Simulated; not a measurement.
## Structure search for Ho2C

Level of theory: DFT PBE, scalar-relativistic, plane waves, PAW, and for the lanthanide a 4f-in-core norm-conserving potential. All cells share a 690 eV cutoff and Γ-centred k meshes spaced at most about 0.3 Å⁻¹ (about 0.25 or finer for metals, 2π included). No spin polarisation.

Energies over the elements count from the elements' standard structures at the same level, with no fitted energy shifts.

Temperature and zero-point effects are left out. Only the structures computed here compete, so a lower one can exist. The reference form of C is held partly by dispersion forces, which this level lacks.

Invented guesses and database cells were relaxed alike, and ends that match in structure were merged. ΔE counts from the first row. Coordination counts C atoms around Ho (those within 1.25 times the shortest such distance or 1.15 times the sum of covalent radii, 1.27 where that leaves under three; a plus sign parts nearer from farther groups; the shortest distance is added where it exceeds 1.18 times the sum of covalent radii; a slash parts the counts of unlike sites). The ends were matched against large subsets of the Crystallography Open Database and the Materials Project, so a missing match doesn't prove that a structure is unreported.

| # | reached from | type and space group | atoms | Å³/atom | coordination | ΔE (meV/atom) | gap on mesh (eV) | in databases |
| --- | --- | --- | --- | --- | --- | --- | --- | --- |
| 1 | a Materials Project cell | anti-cadmium chloride, R-3m (No. 166) | 3 | 22.3 | Ho 3 | 0 | 0.00 | Materials Project |
| 2 | Ti2N type (P4_2/mnm) | anti-rutile, P4_2/mnm (No. 136) | 6 | 21.2 | Ho 3 | 102 | 0.00 | no match |
| 3 | Te2W type (P-6m2) | P-6m2 (No. 187) | 3 | 22.1 | Ho 3 | 342 | 0.00 | no match |
| 4 | PRh2 type (Fm-3m) | anti-fluorite, Fm-3m (No. 225) | 3 | 18.7 | Ho 4 | 416 | 0.00 | no match |
| 5 | random cell | P6/mmm (No. 191) | 6 | 24.7 | Ho 6/6+6 from 3.9 Å | 1635 | 0.00 | no match |
| 6 | random cell | P6/mmm (No. 191) | 3 | 27.2 | Ho 1 | 1738 | 0.00 | no match |
| 7 | random cell | P4/mmm (No. 123) | 3 | 28.9 | Ho 1 | 1849 | 0.00 | no match |

The lowest: Space group R-3m (No. 166), trigonal, a = 3.559 Å, c = 18.296 Å. Around Ho lie 3 C at 2.45 Å, 9 Ho at 3.37–3.56 Å and 3 Ho at 4.00 Å; C is surrounded by 6 Ho at 2.45 Å. Its energy over the elements is −0.31 eV/atom. A negative formation energy is needed for stability but isn't enough: competing phases decide. Materials Project cells can be hypothetical, and an observed structure of this formula, if there is one, may be missing.

```
Ho C
1.0
     1.77972    1.02752    6.09857
    -1.77972    1.02752    6.09857
     0.00000   -2.05505    6.09857
Ho C
2 1
Direct
  0.73971 0.73971 0.73971
  0.26029 0.26029 0.26029
  0.00000 0.00000 0.00000
```

The second: Space group P4_2/mnm (No. 136), tetragonal, a = 5.982 Å, c = 3.562 Å. Around Ho lie 3 C at 2.47–2.52 Å and 11 Ho at 3.42–3.56 Å; C is surrounded by 6 Ho at 2.47–2.52 Å. Counting C atoms around Ho, the first and the second both have Ho 3. Cells relaxed within their symmetry can be saddle points. Some candidate types were left out of the draw beforehand, so a known form may be missing.

The lanthanide is trivalent by construction, without f bands, f moments or other valences. The reference runs of the other elements, and any phases without the lanthanide, used 420 eV, which shifts energies against them by under 10 meV/atom. The lanthanide's reference is the lowest of its hcp, dhcp and fcc cells.
